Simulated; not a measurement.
**SrO: equation of state with r2SCAN**

Crystal: SrO.

```
Sr O
1.0
     0.00000    2.56630    2.56630
     2.56630    0.00000    2.56630
     2.56630    2.56630    0.00000
Sr O
1 1
Direct
  0.50000 0.50000 0.50000
  0.00000 0.00000 0.00000
```

```
Program             : unnamed code
Task                : equation of state
Functional          : r2SCAN
Potentials or basis : all-electron LAPW, scalar-relativistic
Basis error allowed : 0.001 eV/atom
k mesh              : 9 × 9 × 9
Occupations         : fermi-dirac, width 0.05 eV
Spin                : no spin polarisation
```

```yaml
Equilibrium_volume: 17.17 Å³/atom
Bulk_modulus: 93 GPa
Pressure_derivative_of_the_bulk_modulus: 4.5
```

Energy against volume, from the lowest point:
```tsv
volume (Å³/atom)	energy (meV/atom)
15.887	32.13
16.225	16.74
16.563	6.60
16.901	1.19
17.239	0.00
17.577	2.63
17.915	8.66
```

All runs of the series together: 47 s on 1 thread of Intel(R) Xeon(R) Platinum 8375C CPU @ 2.90GHz (Ice Lake), with other jobs on the host.

Zero-point motion and thermal expansion aren't in these numbers.
